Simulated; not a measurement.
input.yaml

```yaml
crystal:
  lattice:
    - [3.2833756482, 0.0, 0.0]
    - [0.0, 3.2833756482, 0.0]
    - [0.0, 0.0, 6.5667512964]
  atoms:
    - { symbol: Nb, position: [0.0, 0.0, 0.0] }
    - { symbol: Nb, position: [0.5, 0.5, 0.25] }
    - { symbol: Ti, position: [0.0, 0.0, 0.5] }
    - { symbol: Ti, position: [0.5, 0.5, 0.75] }
basis:
  ecutwfc: 420
kpoints:
  mp_grid: { grid: [12, 12, 6] }
hamiltonian:
  xc: pbe
scf:
  occupations: { method: gaussian, width: 0.1 }
output:
  forces: true
  stress: true
  eigenvalues: true
  populations: true
relax:
  adjacent_minimum: "off"
  f_tol: 0.01
  max_steps: 45
  cell: { stress_tol: 0.05 }
```

Run as
```bash
dft run input.yaml --threads 2 --pin off --max-ram 5120MiB --backend cpu --events-out ev --progress --plain --runs-dir out
```

Theory: DFT PBE, scalar-relativistic, plane waves, PAW.

Part of what the program printed, abridged:

```
Pseudopotentials: kind: paw
Pseudopotential: Nb, paw, valence charge 13, recommended cutoff 420 eV (normal)
Pseudopotential: Ti, paw, valence charge 12, recommended cutoff 420 eV (normal)
Functional definition: PBE
Crystal: 4 atoms, lattice volume = 70.793 Å³
Basis set: ecut = 420 eV, 1421 PW (Γ), exchange–correlation on 48×48×90 points (8 copies of the dense FFT grid, shifted against one another)
Bands: 30, of which v1, the nominal top of the filled ones, is band 25 counted from 1 (24 counted from 0)
Symmetry: 16 space group operations
Space group: P4/nmm (ITA 129), of the structure as read, at distance tolerance 4.1e-5 Å
k-points: 112 of 864
Initial density: superposition of atomic densities (neutral atoms: chi_scale 0, normalization atom), corrected by the library's trained network
Initial wavefunctions: pseudopotential atomic-orbital guess
Functional: x = pbe(κ = 0.804, μ = 0.21951497), c = pbe(β = 0.06672455)
SCF iter   1: F=—  HF=-14103.740936 eV  |F-HF|=—  |Δ(HF+E_count)|=         —  Δρ=6.44e-3  dr2=6.72e-2  ethr=1.77e-3  ⟨swp⟩=4.0  Hψ=12807  notcnv=0
SCF iter   2: F=—  HF=-14103.735972 eV  |F-HF|=—  |Δ(HF+E_count)|=   4.96e-3  Δρ=2.70e-3  dr2=8.90e-3  ethr=1.34e-4  ⟨swp⟩=1.0  Hψ=4257  notcnv=0  defer=1
SCF iter   3: F=—  HF=-14103.735400 eV  |F-HF|=—  |Δ(HF+E_count)|=   5.71e-4  Δρ=5.45e-4  dr2=1.78e-4  ethr=1.78e-5  ⟨swp⟩=1.9  Hψ=3654  notcnv=0  defer=1
SCF iter   4: F=—  HF=-14103.735399 eV  |F-HF|=—  |Δ(HF+E_count)|=   1.20e-6  Δρ=8.26e-5  dr2=4.44e-6  ethr=3.55e-7  ⟨swp⟩=2.0  Hψ=4177  notcnv=0  defer=1
SCF iter   5: F=—  HF=-14103.735317 eV  |F-HF|=—  |Δ(HF+E_count)|=   8.17e-5  Δρ=2.16e-5  dr2=2.99e-7  ethr=8.87e-9  ⟨swp⟩=2.5  Hψ=5225  notcnv=0  defer=1
SCF iter   6: F=-14103.735318 eV  HF=-14103.735318 eV  |F-HF|=1.22e-9  |Δ(HF+E_count)|=   1.42e-8  Δρ=3.70e-6  dr2=5.09e-9  ethr=2.00e-10  ⟨swp⟩=5.9  Hψ=11766  notcnv=0
SCF 1 converged in 6 iterations: F = -14103.735318 eV  dr2 = 5.09e-9
relax step   1: F+E_penalty+E_count = -14103.73531750 eV  Δ(F+E_penalty+E_count) = +0.000e0 eV  max|allowed force component| = 4.089e-1 eV/Å  Δτ_max = 0.0000 Å  P = -0.675 GPa  Ω = 70.793 Å³  (6 SCF iters, dr2 threshold 1.00e-7 eV, accepted)
Crystal: 4 atoms, lattice volume = 69.754 Å³
Basis set: ecut = 420 eV, 1389 PW (Γ), exchange–correlation on 48×48×90 points (8 copies of the dense FFT grid, shifted against one another)
Initial density: handed on by an earlier stage of this run
Initial wavefunctions: those handed on with the density
SCF iter   1: F=—  HF=-14103.957307 eV  |F-HF|=—  |Δ(HF+E_count)|=         —  Δρ=3.54e-2  dr2=4.47e0  ethr=3.10e-3  ⟨swp⟩=9.2  Hψ=16347  notcnv=0
SCF iter   2: F=—  HF=-14103.727906 eV  |F-HF|=—  |Δ(HF+E_count)|=   2.29e-1  Δρ=1.27e-2  dr2=6.78e-1  ethr=3.10e-3  ⟨swp⟩=2.1  Hψ=4652  notcnv=0  defer=24
SCF iter   3: F=—  HF=-14103.682294 eV  |F-HF|=—  |Δ(HF+E_count)|=   4.56e-2  Δρ=2.66e-3  dr2=7.81e-3  ethr=1.36e-3  ⟨swp⟩=1.9  Hψ=3820  notcnv=0  defer=32
SCF iter   4: F=—  HF=-14103.681116 eV  |F-HF|=—  |Δ(HF+E_count)|=   1.18e-3  Δρ=5.14e-4  dr2=2.47e-4  ethr=1.56e-5  ⟨swp⟩=2.0  Hψ=4220  notcnv=0  defer=32
SCF iter   5: F=—  HF=-14103.681026 eV  |F-HF|=—  |Δ(HF+E_count)|=   9.03e-5  Δρ=1.40e-4  dr2=1.17e-5  ethr=4.93e-7  ⟨swp⟩=2.5  Hψ=5575  notcnv=0  defer=32
SCF iter   6: F=—  HF=-14103.681026 eV  |F-HF|=—  |Δ(HF+E_count)|=   7.57e-8  Δρ=4.04e-5  dr2=9.13e-7  ethr=2.34e-8  ⟨swp⟩=2.5  Hψ=5201  notcnv=0  defer=32
SCF iter   7: F=-14103.681026 eV  HF=-14103.681026 eV  |F-HF|=1.65e-7  |Δ(HF+E_count)|=   1.12e-7  Δρ=1.03e-5  dr2=1.96e-7  ethr=8.00e-10  ⟨swp⟩=6.5  Hψ=14261  notcnv=0
SCF 2 converged in 7 iterations: F = -14103.681026 eV  dr2 = 1.96e-7
relax step   2: F+E_penalty+E_count = -14103.68102584 eV  Δ(F+E_penalty+E_count) = +5.429e-2 eV  max|allowed force component| = 6.686e-1 eV/Å  Δτ_max = 0.1052 Å  P = +3.741 GPa  Ω = 69.754 Å³  energy of the carried Pulay correction = +1.449e-4 eV  (7 SCF iters, dr2 threshold 4.00e-7 eV, rejected (line search))
Crystal: 4 atoms, lattice volume = 70.866 Å³
Basis set: ecut = 420 eV, 1405 PW (Γ), exchange–correlation on 48×48×90 points (8 copies of the dense FFT grid, shifted against one another)
SCF iter   1: F=—  HF=-14103.881624 eV  |F-HF|=—  |Δ(HF+E_count)|=         —  Δρ=2.38e-2  dr2=2.08e0  ethr=3.10e-3  ⟨swp⟩=8.6  Hψ=14456  notcnv=0
SCF iter   2: F=—  HF=-14103.781663 eV  |F-HF|=—  |Δ(HF+E_count)|=   1.00e-1  Δρ=8.18e-3  dr2=2.93e-1  ethr=3.10e-3  ⟨swp⟩=1.3  Hψ=4305  notcnv=0  defer=3
SCF iter   3: F=—  HF=-14103.763043 eV  |F-HF|=—  |Δ(HF+E_count)|=   1.86e-2  Δρ=1.68e-3  dr2=3.48e-3  ethr=5.87e-4  ⟨swp⟩=1.8  Hψ=3597  notcnv=0  defer=24
SCF iter   4: F=—  HF=-14103.762482 eV  |F-HF|=—  |Δ(HF+E_count)|=   5.62e-4  Δρ=3.73e-4  dr2=8.97e-5  ethr=6.96e-6  ⟨swp⟩=2.1  Hψ=4103  notcnv=0  defer=24
SCF iter   5: F=—  HF=-14103.762403 eV  |F-HF|=—  |Δ(HF+E_count)|=   7.84e-5  Δρ=9.38e-5  dr2=5.28e-6  ethr=1.79e-7  ⟨swp⟩=2.3  Hψ=4956  notcnv=0  defer=24
SCF iter   6: F=—  HF=-14103.762406 eV  |F-HF|=—  |Δ(HF+E_count)|=   2.60e-6  Δρ=1.55e-5  dr2=3.20e-7  ethr=1.06e-8  ⟨swp⟩=2.3  Hψ=4510  notcnv=0  defer=24
SCF iter   7: F=—  HF=-14103.762407 eV  |F-HF|=—  |Δ(HF+E_count)|=   1.10e-6  Δρ=3.15e-6  dr2=7.92e-9  ethr=6.40e-10  ⟨swp⟩=2.3  Hψ=4678  notcnv=0  defer=23
SCF iter   8: F=—  HF=-14103.762407 eV  |F-HF|=—  |Δ(HF+E_count)|=   1.58e-9  Δρ=8.68e-7  dr2=6.07e-10  ethr=1.58e-11  ⟨swp⟩=2.3  Hψ=5830  notcnv=0  defer=23
SCF iter   9: F=-14103.762407 eV  HF=-14103.762407 eV  |F-HF|=9.09e-12  |Δ(HF+E_count)|=  8.73e-11  Δρ=1.38e-7  dr2=1.53e-11  ethr=1.00e-12  ⟨swp⟩=3.4  Hψ=13191  notcnv=0
the search or the solves at the SCF's close seem to have found levels that the self-consistency loop had missed (the run counts 1). By its estimate they hold under 1e-12 electrons; where the run keeps them, the occupations were computed again with them
SCF 3 converged in 9 iterations: F = -14103.762407 eV  dr2 = 1.53e-11
relax step   3: F+E_penalty+E_count = -14103.76240700 eV  Δ(F+E_penalty+E_count) = -2.709e-2 eV  max|allowed force component| = 5.307e-2 eV/Å  Δτ_max = 0.0414 Å  P = -0.281 GPa  Ω = 70.866 Å³  energy of the carried Pulay correction = -1.006e-5 eV  (9 SCF iters, accepted)
Crystal: 4 atoms, lattice volume = 70.755 Å³
SCF iter   1: F=—  HF=-14103.763886 eV  |F-HF|=—  |Δ(HF+E_count)|=         —  Δρ=2.06e-3  dr2=1.57e-2  ethr=3.13e-5  ⟨swp⟩=1.0  Hψ=14822  notcnv=0
SCF iter   2: F=—  HF=-14103.763118 eV  |F-HF|=—  |Δ(HF+E_count)|=   7.69e-4  Δρ=7.14e-4  dr2=2.27e-3  ethr=3.13e-5  ⟨swp⟩=1.0  Hψ=3361  notcnv=0
SCF iter   3: F=—  HF=-14103.762973 eV  |F-HF|=—  |Δ(HF+E_count)|=   1.45e-4  Δρ=1.50e-4  dr2=2.49e-5  ethr=4.54e-6  ⟨swp⟩=1.5  Hψ=3456  notcnv=0
SCF iter   4: F=—  HF=-14103.762900 eV  |F-HF|=—  |Δ(HF+E_count)|=   7.36e-5  Δρ=2.44e-5  dr2=3.99e-7  ethr=4.99e-8  ⟨swp⟩=2.0  Hψ=4326  notcnv=0
SCF iter   5: F=-14103.762900 eV  HF=-14103.762900 eV  |F-HF|=2.82e-8  |Δ(HF+E_count)|=   7.10e-9  Δρ=7.25e-6  dr2=4.66e-8  ethr=7.98e-10  ⟨swp⟩=2.6  Hψ=5464  notcnv=0
SCF iter   6: F=-14103.762900 eV  HF=-14103.762900 eV  |F-HF|=4.11e-9  |Δ(HF+E_count)|=  7.09e-10  Δρ=1.50e-6  dr2=5.00e-9  ethr=9.32e-11  ⟨swp⟩=2.2  Hψ=10398  notcnv=0
SCF 4 converged in 6 iterations: F = -14103.762900 eV  dr2 = 5.00e-9
relax step   4: F+E_penalty+E_count = -14103.76289965 eV  Δ(F+E_penalty+E_count) = -4.927e-4 eV  max|allowed force component| = 9.600e-3 eV/Å  Δτ_max = 0.0061 Å  P = +0.049 GPa  Ω = 70.755 Å³  energy of the carried Pulay correction = +5.267e-6 eV  (6 SCF iters, dr2 threshold 2.96e-7 eV, accepted)
Crystal: 4 atoms, lattice volume = 70.775 Å³
SCF iter   1: F=—  HF=-14103.762983 eV  |F-HF|=—  |Δ(HF+E_count)|=         —  Δρ=1.79e-4  dr2=1.08e-4  ethr=2.18e-7  ⟨swp⟩=1.0  Hψ=14771  notcnv=0
SCF iter   2: F=—  HF=-14103.762983 eV  |F-HF|=—  |Δ(HF+E_count)|=   1.65e-7  Δρ=6.59e-5  dr2=1.54e-5  ethr=2.16e-7  ⟨swp⟩=1.0  Hψ=3362  notcnv=0
SCF iter   3: F=—  HF=-14103.762910 eV  |F-HF|=—  |Δ(HF+E_count)|=   7.32e-5  Δρ=1.52e-5  dr2=1.77e-7  ethr=3.09e-8  ⟨swp⟩=1.6  Hψ=3479  notcnv=0
SCF iter   4: F=-14103.762910 eV  HF=-14103.762910 eV  |F-HF|=1.75e-10  |Δ(HF+E_count)|=   1.20e-8  Δρ=2.55e-6  dr2=3.30e-9  ethr=3.54e-10  ⟨swp⟩=2.2  Hψ=4411  notcnv=0
SCF iter   5: F=-14103.762910 eV  HF=-14103.762910 eV  |F-HF|=1.42e-10  |Δ(HF+E_count)|=  3.20e-10  Δρ=6.92e-7  dr2=3.35e-10  ethr=6.60e-12  ⟨swp⟩=2.5  Hψ=6032  notcnv=0
SCF iter   6: F=-14103.762910 eV  HF=-14103.762910 eV  |F-HF|=3.27e-11  |Δ(HF+E_count)|=  1.82e-12  Δρ=1.32e-7  dr2=3.64e-11  ethr=1.00e-12  ⟨swp⟩=1.3  Hψ=7648  notcnv=0
SCF 5 converged in 6 iterations: F = -14103.762910 eV  dr2 = 3.64e-11
relax step   5: F+E_penalty+E_count = -14103.76291005 eV  Δ(F+E_penalty+E_count) = -1.040e-5 eV  max|allowed force component| = 1.749e-3 eV/Å  Δτ_max = 0.0006 Å  P =  0.000 GPa  Ω = 70.775 Å³  energy of the carried Pulay correction = +2.586e-6 eV  (6 SCF iters, dr2 threshold 1.61e-8 eV, accepted)
Initial wavefunctions: pseudopotential atomic-orbital guess (no wavefunctions were taken with the density)
SCF iter   1: F=—  HF=-14103.762969 eV  |F-HF|=—  |Δ(HF+E_count)|=         —  Δρ=1.32e-5  dr2=9.11e-9  ethr=2.24e-8  ⟨swp⟩=3.3  Hψ=21505  notcnv=0
SCF iter   2: F=—  HF=-14103.762901 eV  |F-HF|=—  |Δ(HF+E_count)|=   6.81e-5  Δρ=6.66e-6  dr2=2.31e-9  ethr=1.82e-11  ⟨swp⟩=2.1  Hψ=6218  notcnv=0
SCF iter   3: F=—  HF=-14103.762901 eV  |F-HF|=—  |Δ(HF+E_count)|=   3.72e-8  Δρ=5.76e-7  dr2=7.87e-11  ethr=4.62e-12  ⟨swp⟩=2.3  Hψ=5655  notcnv=0
SCF iter   4: F=-14103.762901 eV  HF=-14103.762901 eV  |F-HF|=7.28e-12  |Δ(HF+E_count)|=  1.42e-10  Δρ=1.81e-7  dr2=8.08e-12  ethr=1.00e-12  ⟨swp⟩=1.0  Hψ=3360  notcnv=0
SCF iter   5: F=-14103.762901 eV  HF=-14103.762901 eV  |F-HF|=5.46e-12  |Δ(HF+E_count)|=  9.09e-12  Δρ=3.07e-8  dr2=4.36e-13  ethr=1.00e-12  ⟨swp⟩=1.0  Hψ=3360  notcnv=0
SCF iter   6: F=-14103.762901 eV  HF=-14103.762901 eV  |F-HF|=1.82e-12  |Δ(HF+E_count)|=  1.82e-12  Δρ=6.45e-9  dr2=1.51e-14  ethr=1.00e-12  ⟨swp⟩=1.0  Hψ=3360  notcnv=0
SCF iter   7: F=-14103.762901 eV  HF=-14103.762901 eV  |F-HF|=3.64e-12  |Δ(HF+E_count)|=  3.64e-12  Δρ=1.45e-9  dr2=1.56e-15  ethr=1.00e-12  ⟨swp⟩=1.0  Hψ=3360  notcnv=0
SCF iter   8: F=-14103.762901 eV  HF=-14103.762901 eV  |F-HF|=7.28e-12  |Δ(HF+E_count)|=  7.28e-12  Δρ=4.27e-10  dr2=6.02e-17  ethr=1.00e-12  ⟨swp⟩=1.0  Hψ=7168  notcnv=0
SCF 6 converged in 8 iterations: F = -14103.762901 eV  dr2 = 6.02e-17
SCF converged after 8 iterations
Free energy (F): -14103.762901 eV
Harris-Foulkes:  -14103.762901 eV  (|F-HF|=7.28e-12)
Internal energy: -14103.727669 eV  (E = F + TS)
E sigma→0 (E₀):  -14103.745285 eV
Entropy (-TS):   -0.035232 eV (-8.808 meV/atom)
Fermi energy:    15.519930 eV
--- Per-component energies (eV) ---
  E_band       = -452.101858
  E_kinetic    = 1335.626765
  E_local      = -3036.173230  (includes V_loc(G=0)·N_el)
  E_nonlocal   = 256.771862
  E_hartree    = 1109.651212
  E_xc         = -546.400418
  E_vxc        = -670.322721  (∫ρ·V_xc dr)
  E_paw        = -8242.180349  (= ΣΔE_a)
  E_vpaw       = -557.307215  (= ΣTr[D̂ρ^β])
  E_aug_tail   = 0.000257  (compensation charges beyond the density's cutoff)
  E_ewald      = -4981.023768
  E_smearing   = -0.035232  (= −TS)
--- Forces (eV/Å), atoms counted from 1 ---
  atom   1  Nb     0.00000000     0.00000000    -0.00175198
  atom   2  Nb     0.00000000     0.00000000     0.00175198
  atom   3  Ti     0.00000000     0.00000000    -0.00135246
  atom   4  Ti     0.00000000     0.00000000     0.00135246
--- Stress (GPa, compression-positive) ---
       -0.000532       0.000000       0.000000
        0.000000      -0.000532       0.000000
        0.000000       0.000000       0.001683
  P = ⅓ Tr σ = 0.0002 GPa (0.002 kbar)
--- Band table (eV; the first three rows and the last of 112) ---
  k-point 0: bands = ["-40.9969", "-40.9125", "-38.7307", "-38.4785", "-17.3206", "-17.2710", "-17.2710", "-17.1422", "-17.0925", "-17.0925", "-14.9986", "-14.8656", "-14.8656", "-14.4870", "-14.3120", "-14.3120", "9.5772", "12.2471", "12.2643", "12.9718", "13.2551", "14.9445", "15.2633", "16.0463", "16.0940", "16.0940", "16.5716", "16.5716", "16.6597", "16.6597"]
  k-point 1: bands = ["-40.9967", "-40.9127", "-38.7308", "-38.4784", "-17.3231", "-17.2703", "-17.2703", "-17.1383", "-17.0933", "-17.0933", "-14.9967", "-14.8655", "-14.8655", "-14.4911", "-14.3119", "-14.3119", "9.7087", "12.1523", "12.2915", "12.5411", "13.6252", "14.4479", "15.8473", "16.0547", "16.0547", "16.0930", "16.3962", "16.3962", "16.9987", "16.9987"]
  k-point 2: bands = ["-40.9963", "-40.9131", "-38.7310", "-38.4782", "-17.3279", "-17.2689", "-17.2689", "-17.1309", "-17.0948", "-17.0948", "-14.9926", "-14.8654", "-14.8654", "-14.4995", "-14.3119", "-14.3119", "10.0892", "11.4533", "12.3973", "12.5764", "13.8145", "13.9798", "15.9889", "15.9889", "16.2186", "16.2994", "16.2994", "16.5844", "16.9960", "17.5300"]
  k-point 111: bands = ["-40.9342", "-40.9342", "-38.5670", "-38.5670", "-17.4165", "-17.4165", "-17.2006", "-17.2006", "-17.1717", "-17.1717", "-15.2053", "-15.2053", "-14.7141", "-14.7141", "-14.4142", "-14.4142", "12.8549", "12.8549", "13.9613", "13.9613", "13.9661", "13.9661", "14.7403", "14.7403", "15.5125", "15.5125", "16.2215", "16.2215", "18.3699", "18.3699"]
--- Relaxed structure (5 steps of the walk, 4 accepted, 1 SCFs on fresh bases) ---
  F+E_penalty+E_count = -14103.76290132 eV   max|allowed force component| = 1.752e-3 eV/Å   (the final SCF, on the basis selected at the relaxed cell)
  cell:  # Å, volume = 70.7746 Å³
    - [3.29315098, 0.0, 0.0]
    - [0.0, 3.29315098, 0.0]
    - [0.0, 0.0, 6.52610231]
  atoms:
    - { symbol: Nb, position: [0.0, 0.0, 0.00399038] }
    - { symbol: Nb, position: [0.5, 0.5, 0.24600961] }
    - { symbol: Ti, position: [0.0, 0.0, 0.49281784] }
    - { symbol: Ti, position: [0.5, 0.5, 0.75718215] }
--- Löwdin populations: 4 sites ---
  site symbol q [e]
     0     Nb     13.2170
     1     Nb     13.2170
     2     Ti     11.6306
     3     Ti     11.6306
  spilling = 0.006099 (of n_electrons = 50.000000)
```

The relaxation met its thresholds.

Time: 24 s on 2 threads of Intel(R) Xeon(R) 6975P-C (Granite Rapids) (shared host), peak memory 0.64 GiB.

Spin polarisation was left out, and a magnetic state may lie lower.